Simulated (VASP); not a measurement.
# Si11C12 (a cell with a defect) in VASP: a series of runs

The runs below take Si11C12 (a cell with a defect) through single point, with HSE06, PBEsol.

Everything below comes from runs of VASP 6.6.1. Logs are shortened: lines on timing, memory, paths and dates and some standing lists are left out, and cuts for length are marked.

### 1 Starting point

The cell holds a defect, 23 atoms: a = 9.245 Å, b = 6.163 Å, c = 6.163 Å, α = 60.00°, β = 60.00°, γ = 60.00°.

### 2 Single point, HSE06, collinear spin, ferromagnetic start

POSCAR reads:

```
Si11C12                                 
1.0
    0.0000000000      6.5370000000      6.5370000000
    4.3580000000      0.0000000000      4.3580000000
    4.3580000000      4.3580000000      0.0000000000
  Si              C             
    11    12
Direct
     0.0018439639697458    0.9979965612098149    0.5002950212974976
     0.0017910721763911    0.4980978851507720    0.0006383656385668
     0.0016816957246531    0.4985638855152474    0.5014850497405799
     0.3313434493720818    0.0005442569572435    0.0023644942322182
     0.3336894944863709    0.9996414003867560    0.5011869306276981
     0.3335949516311539    0.4995069810940725    0.0016809060920721
     0.3337087447833337    0.4991731844639653    0.5012365186759048
     0.6725628032716026    0.9968443383508735    0.9988176467920187
     0.6690695385537814    0.9984652739460366    0.5003606217175200
     0.6689935718992588    0.4982665187671366    0.0008342811909781
     0.6689937322671028    0.4981825811268469    0.5003932709589058
     0.0891327321473978    0.1329894131843245    0.1351350579338208
     0.0907628091435442    0.1322120449412107    0.5988536522272271
     0.0907179986800502    0.5964824229180081    0.1350528981608561
     0.0840674578048526    0.6238911785406763    0.6265620837007309
     0.4224620014115352    0.1210773290773651    0.1228665995990006
     0.4170137393007875    0.1237725303469575    0.6278904049911778
     0.4169177691061369    0.6261178597503578    0.1258901836672995
     0.4189483061276987    0.6232348693031320    0.6252895372660847
     0.7288345566399709    0.1354412123259518    0.1375906187825774
     0.7520254853948258    0.1232075100351082    0.6252281313540251
     0.7519019098132240    0.6232845949419206    0.1254895526015290
     0.7510042162945059    0.6242221676662135    0.6266061727517204
```

INCAR.step1 reads:

```
SYSTEM = Si11C12
PREC = Accurate
ENCUT = 450
EDIFF = 1E-5
ISMEAR = 0
SIGMA = 0.03
LREAL = Auto
LASPH = .True.
NELM = 70
ALGO = Normal
ISIF = 2
LWAVE = .True.
ISPIN = 2
MAGMOM = 0 0 0 0 0 0 0 0 0 0 0 0.75 0.75 0.75 0 0 0 0 0 0.75 0 0 0
LORBIT = 11
NUPDOWN = 3
NBANDS = 67
NELECT = 93.0
ISYM = -1
TIME = 0.4
NKRED = 2
GGA = PE
KPAR = 2
```

INCAR.step2 reads:

```
SYSTEM = Si11C12
PREC = Accurate
ENCUT = 450
EDIFF = 1E-4
ISMEAR = 0
SIGMA = 0.03
LREAL = Auto
LASPH = .True.
NELM = 70
ALGO = Damped
ISIF = 2
LWAVE = .False.
LCHARG = .False.
ISPIN = 2
MAGMOM = 0 0 0 0 0 0 0 0 0 0 0 0.75 0.75 0.75 0 0 0 0 0 0.75 0 0 0
LORBIT = 11
NUPDOWN = 3
GGA = PE
LHFCALC = .True.
HFSCREEN = 0.2
PRECFOCK = Fast
NBANDS = 67
NELECT = 93.0
ISYM = -1
TIME = 0.4
NKRED = 2
ISTART = 1
KPAR = 2
```

KPOINTS reads:

```
Automatic mesh
0
Gamma
  2 2 2
  0 0 0
```

Potentials or basis: VASP PAW PBE potentials, release 64 (Si, C).

Started as:

```console
cat potpaw_PBE.64/Si/POTCAR potpaw_PBE.64/C/POTCAR > POTCAR
cp INCAR.step1 INCAR
mpirun -np 4 vasp_std > vasp.out
cp INCAR.step2 INCAR
mpirun -np 4 vasp_std > vasp.out
```

OUTCAR:

```text
SYSTEM = Si11C12
   PREC = Accurate
   ENCUT = 450
   EDIFF = 1E-4
   ISMEAR = 0
   LREAL = Auto
   LASPH = .True.
   NELM = 70
   ISIF = 2
   ISPIN = 2
   LORBIT = 11
   NUPDOWN = 3
   GGA = PE
   LHFCALC = .True.
   HFSCREEN = 0.2
   PRECFOCK = Fast
   NELECT = 93.0
   ISYM = -1
   NKRED = 2
   ISTART = 1

 ion  position               nearest neighbor table
   1  0.002  0.998  0.500-  12 1.84  13 1.85  15 1.88  21 1.89   4 3.06   8 3.06   7 3.07   9 3.07
                             3 3.08   5 3.08  11 3.08   2 3.08   2 3.08   3 3.09
   2  0.002  0.498  0.001-  12 1.84  14 1.85  15 1.88  22 1.89   4 3.06   8 3.06   7 3.07   6 3.08
                             3 3.08  10 3.08  11 3.08   1 3.08   1 3.08   3 3.09
   3  0.002  0.499  0.501-  13 1.85  14 1.85  15 1.88  23 1.89   7 3.07   5 3.07   6 3.07   1 3.08
                             2 3.08  10 3.08   9 3.08  11 3.08   2 3.09   1 3.09
   4  0.331  0.001  0.002-  12 1.83  18 1.88  17 1.88  16 1.90   2 3.06   1 3.06   6 3.08   5 3.08
                             7 3.08   7 3.08   5 3.08   6 3.08   9 3.11  10 3.11   8 3.13
   5  0.334  1.000  0.501-  13 1.84  17 1.89  19 1.89  16 1.90   3 3.07   1 3.08   7 3.08   6 3.08
                             4 3.08   4 3.08   6 3.08   7 3.08   9 3.09  11 3.10   8 3.11
   6  0.334  0.500  0.002-  14 1.84  18 1.89  19 1.89  16 1.90   3 3.07   2 3.08   7 3.08   5 3.08
                             4 3.08   5 3.08   4 3.08   7 3.08  10 3.09  11 3.10   8 3.12
   7  0.334  0.499  0.501-  15 1.88  18 1.89  17 1.89  19 1.89   3 3.07   1 3.07   2 3.07   6 3.08
                             5 3.08   4 3.08   4 3.08   5 3.08   6 3.08  10 3.09   9 3.09  11 3.09
   8  0.673  0.997  0.999-  20 1.83  22 1.88  21 1.88  16 1.89   1 3.06   2 3.06   9 3.08  10 3.08
                            11 3.08  11 3.08  10 3.08   9 3.08   5 3.11   6 3.12   4 3.13
   9  0.669  0.998  0.500-  20 1.83  21 1.88  23 1.88  17 1.90   1 3.07   3 3.08  10 3.08  11 3.08
                             8 3.08   8 3.08  11 3.08  10 3.08   7 3.09   5 3.09   4 3.11
  10  0.669  0.498  0.001-  20 1.83  22 1.88  23 1.88  18 1.90   2 3.08   3 3.08  11 3.08   9 3.08
                             8 3.08   8 3.08   9 3.08  11 3.08   7 3.09   6 3.09   4 3.11
  11  0.669  0.498  0.500-  22 1.89  21 1.89  19 1.89  23 1.89   2 3.08  10 3.08   9 3.08   1 3.08
                             3 3.08   8 3.08   8 3.08   9 3.08  10 3.08   7 3.09   6 3.10   5 3.10
  12  0.089  0.133  0.135-   4 1.83   2 1.84   1 1.84
  13  0.091  0.132  0.599-   5 1.84   1 1.85   3 1.85
  14  0.091  0.596  0.135-   6 1.84   2 1.85   3 1.85
  15  0.084  0.624  0.627-   3 1.88   2 1.88   1 1.88   7 1.88
  16  0.422  0.121  0.123-   8 1.89   4 1.90   5 1.90   6 1.90
  17  0.417  0.124  0.628-   4 1.88   7 1.89   5 1.89   9 1.90
  18  0.417  0.626  0.126-   4 1.88   7 1.89   6 1.89  10 1.90
  19  0.419  0.623  0.625-  11 1.89   7 1.89   6 1.89   5 1.89
  20  0.729  0.135  0.138-   8 1.83   9 1.83  10 1.83
  21  0.752  0.123  0.625-   8 1.88   9 1.88   1 1.89  11 1.89
  22  0.752  0.623  0.125-   8 1.88  10 1.88   2 1.89  11 1.89
  23  0.751  0.624  0.627-  10 1.88   9 1.88  11 1.89   3 1.89

IMPORTANT INFORMATION: All symmetrisations will be switched off!
NOSYMM: (Re-)initialisation of all symmetry stuff for point group C_1.

----------------------------------------------------------------------------------------

                                     Primitive cell

  volume of cell :     248.3036

  direct lattice vectors                    reciprocal lattice vectors
     0.000000000  6.537000000  6.537000000    -0.076487685  0.076487685  0.076487685
     4.358000000  0.000000000  4.358000000     0.114731528 -0.114731528  0.114731528
     4.358000000  4.358000000  0.000000000     0.114731528  0.114731528 -0.114731528

  length of vectors
     9.244714057  6.163142705  6.163142705     0.132480557  0.198720836  0.198720836

  position of ions in fractional coordinates (direct lattice)
     0.001843964  0.997996561  0.500295021
     0.001791072  0.498097885  0.000638366
     0.001681696  0.498563886  0.501485050
     0.331343449  0.000544257  0.002364494
     0.333689494  0.999641400  0.501186931
     0.333594952  0.499506981  0.001680906
[... 15 lines left out ...]
     0.751901910  0.623284595  0.125489553
     0.751004216  0.624222168  0.626606173

  ion indices of the primitive-cell ions
   primitive index   ion index
                 1           1
                 2           2
                 3           3
                 4           4
                 5           5
                 6           6
[... 15 lines left out ...]
                22          22
                23          23

----------------------------------------------------------------------------------------

 KPOINTS: Automatic mesh

Automatic generation of k-mesh.
 Grid dimensions read from file:
 generate k-points for:    2    2    2

 Generating k-lattice:

[... 51 lines left out ...]
   ISYM   =     -1    0-nonsym 1-usesym 2-fastsym
   POTIM  = 0.5000    time-step for ionic-motion
   TEBEG  =    0.0;   TEEND  =   0.0 temperature during run
   PSTRESS=    0.0 pullay stress
   NELECT =      93.0000    total number of electrons
   NUPDOWN=       3.0000    fix difference up-down
   EMIN   =  10.00;   EMAX   =-10.00  energy-range for DOS
   EFERMI =   0.00;   METHOD = LEGACY
   ISMEAR =     0;   SIGMA  =   0.03  broadening in eV -4-tet -1-fermi 0-gaus
   EFERMI_NEDOS =   21; number of points for ismear=-14 and -15
   IALGO  =     53    algorithm
   IMIX   =      4    mixing-type and parameters
     AMIX     =   0.40;   BMIX     =  1.00
     AMIX_MAG =   1.60;   BMIX_MAG =  1.00
  volume/ion in A,a.u.               =      10.80        72.85
  Fermi-wavevector in a.u.,A,eV,Ry     =   1.180071  2.230011 18.947035  1.392568
  Thomas-Fermi vector in A             =   2.316370
   LORBIT       =     11    0 simple, 1 ext, 2 COOP (PROOUT), +10 PAW based schemes
   GGA     = PE    functional components
   LHFCALC =     T    Hartree Fock is set to
   PRECFOCK=fast      Normal, Fast or Accurate (Low or Medium for compatibility)
   ENCUT4O =  -1.0   cutoff for four orbital integrals eV
   NKREDX  =     2    reduce k-point grid by
   NKREDY  =     2    reduce k-point grid by
   NKREDZ  =     2    reduce k-point grid by
   AEXX    =    0.2500 exact exchange contribution
   HFSCREEN=    0.2000 screening length (either q_TF or 0.3 A-1)
   HFSCREENC=   0.2000 screening length for correlation (either q_TF or 0.3 A-1)
   ENCUTFOCK=  -1.0 apply spherical cutoff to Coloumb kernel
   IVDW    =     0    specifies the selected vdW correction
   LEPSILON=     F    determine dielectric tensor
   LRPA    =     F    only Hartree local field effects (RPA)
 spin polarized calculation
 Gauss-broadening in eV      SIGMA  =   0.03
  energy-cutoff  :      450.00
  volume of cell :      248.30
 maximum number of plane-waves:      5443
 NGX is ok and might be reduce to    64
  NGX = 36; NGY = 24; NGZ = 24
   NGX = 31   NGY = 21   NGZ = 21

 number of electron      93.0000004 magnetization       3.0000000

 Free energy of the ion-electron system (eV)
  ---------------------------------------------------
  ext. energy  EPLUGINS =         0.00000000
  ---------------------------------------------------
  free energy    TOTEN  =      -189.03772847 eV

  energy without entropy =     -189.03772847  energy(sigma->0) =     -189.03772847

 E-fermi :   6.9395     XC(G=0):  -9.1476

 val. band max:        7.3659861387   @ k =   0.0000   0.0000   0.0000
 cond. band min:       7.9446972483   @ k =   0.0000   0.5000   0.5000
 fundamental gap:      0.5787111097
 Fermi energy:         7.5399897578

 spin component 1

 k-point     1 :       0.0000    0.0000    0.0000
  band No.  band energies     occupation
      1     -10.3208      1.00000
      2      -8.2347      1.00000
      3      -7.9588      1.00000
      4      -6.6036      1.00000
      5      -6.6028      1.00000
      6      -6.4617      1.00000
[... 477 lines left out ...]
     57      13.6512      0.00000
     58      13.7228      0.00000
 Fermi energy:         6.9395122770

 spin component 2

 k-point     1 :       0.0000    0.0000    0.0000
  band No.  band energies     occupation
      1     -10.1733      1.00000
      2      -8.0930      1.00000
      3      -7.6771      1.00000
      4      -6.4975      1.00000
      5      -6.4809      1.00000
      6      -6.2965      1.00000
[... 477 lines left out ...]
     57      13.7535      0.00000
     58      13.8498      0.00000
 [bands above 58 left out]

------------------------ aborting loop because EDIFF is reached ----------------------------------------

  FORCE on cell =-STRESS in cart. coord.  units (eV):
  Direction    XX          YY          ZZ          XY          YZ          ZX
  --------------------------------------------------------------------------------------
  -------------------------------------------------------------------------------------
  Total        9.7663864      9.6853186      9.6950848      0.4957559     -0.7460417      0.4921977
  in kB       63.0175553     62.4944658     62.5574821      3.1988621     -4.8138300      3.1759027
  external PRESSURE =      62.6898344 kB  Pullay stress =       0.0000000 kB

 VOLUME and BASIS-vectors are now :
 -----------------------------------------------------------------------------
  energy-cutoff  :      450.00
  volume of cell :      248.30
      direct lattice vectors                 reciprocal lattice vectors
     0.000000000  6.537000000  6.537000000    -0.076487685  0.076487685  0.076487685
     4.358000000  0.000000000  4.358000000     0.114731528 -0.114731528  0.114731528
     4.358000000  4.358000000  0.000000000     0.114731528  0.114731528 -0.114731528

 POSITION                                       TOTAL-FORCE (eV/Angst)
 -----------------------------------------------------------------------------------
      6.52955      2.19234      4.36132        -0.011792      0.039614      0.042345
      2.17349      0.01449      2.18242        -0.011714      0.032936      0.042344
      4.35821      2.19647      2.18373        -0.074999      0.014679      0.028882
      0.01268      2.17630      2.16836         0.010984      0.069318      0.067265
      6.54061      4.36550      6.53777        -0.029887     -0.016809      0.020265
      2.18418      2.18804      4.35756        -0.038114      0.031131     -0.028177
[... 15 lines left out ...]
      3.26316      5.46207      7.63146        -0.016254      0.011750      0.026943
      5.45111      7.64006      7.62967        -0.005294      0.011457      0.011326
 -----------------------------------------------------------------------------------
    total drift:                                0.017210     -0.010039     -0.005801

  FREE ENERGIE OF THE ION-ELECTRON SYSTEM (eV)
  ---------------------------------------------------
  free  energy   TOTEN  =      -189.0377284693 eV

  energy  without entropy=     -189.0377284693  energy(sigma->0) =     -189.03772847

 total charge

# of ion       s       p       d       tot
------------------------------------------
    1        0.724   1.017   0.000   1.741
    2        0.724   1.017   0.000   1.741
    3        0.723   1.013   0.000   1.736
    4        0.725   1.010   0.000   1.734
    5        0.723   1.002   0.000   1.724
    6        0.723   1.002   0.000   1.724
[... 15 lines left out ...]
   22        0.843   1.725   0.000   2.568
   23        0.843   1.721   0.000   2.564
--------------------------------------------------
tot         18.190  31.316   0.000  49.506

 magnetization (x)

# of ion       s       p       d       tot
------------------------------------------
    1       -0.005  -0.010   0.000  -0.015
    2       -0.005  -0.010   0.000  -0.015
    3       -0.006  -0.011   0.000  -0.017
    4       -0.001   0.003   0.000   0.003
    5       -0.003  -0.005   0.000  -0.008
    6       -0.003  -0.005   0.000  -0.008
[... 15 lines left out ...]
   22        0.000   0.006   0.000   0.007
   23       -0.000   0.004   0.000   0.004
--------------------------------------------------
tot          0.093   1.417   0.000   1.510
```

It took 6.1 min on 4 MPI ranks of Intel Xeon Platinum 8488C (Sapphire Rapids), shared host; peak memory 0.6 GiB.

What came out:

```
Free energy                                           : -189.0377 eV
Largest force                                         : 0.272 eV/Å
Net moment                                            : 3.00 μB per cell
Site moments                                          : Si -0.01, -0.02, +0.00, -0.00; C +0.36, +0.01, +0.07, +0.03, +0.00, +0.35 μB
Valence electrons inside the program's atomic spheres : Si 1.74, 1.73, 1.72; C 2.50, 2.49, 2.57, 2.54, 2.56
```

Forces on the atoms (eV/Å):
```
Si  -0.012  0.040  0.042
Si  -0.012  0.033  0.042
Si  -0.075  0.015  0.029
Si   0.011  0.069  0.067
Si  -0.030 -0.017  0.020
Si  -0.038  0.031 -0.028
Si   0.006  0.013  0.007
Si  -0.046 -0.189 -0.191
Si   0.100  0.106 -0.087
Si   0.096 -0.092  0.103
Si   0.010 -0.008 -0.011
C   -0.003  0.040  0.030
C   -0.011 -0.058  0.046
C   -0.020  0.033 -0.058
C    0.016 -0.015 -0.003
C   -0.012  0.020  0.022
C   -0.038 -0.021  0.017
C   -0.049  0.020 -0.023
C    0.022  0.002  0.001
C    0.108 -0.069 -0.065
C   -0.004  0.024  0.002
C   -0.016  0.012  0.027
C   -0.005  0.011  0.011
```

Caveat: the k mesh is coarse (spacing up to 0.62 Å⁻¹), so the values aren't converged, least of all with exact exchange; the cell is charged against a uniform background, so pressure and absolute levels hang on convention; the cutoff is under 1.25 times the usual one of these potentials, so pressure, stress and relaxed cells hold a basis-set (Pulay) error; the PAW data sets were made with another functional, which shifts forces and pressure a little; the total moment is fixed, so each spin has its own Fermi level.

(Part 1 of 4 ends here.)
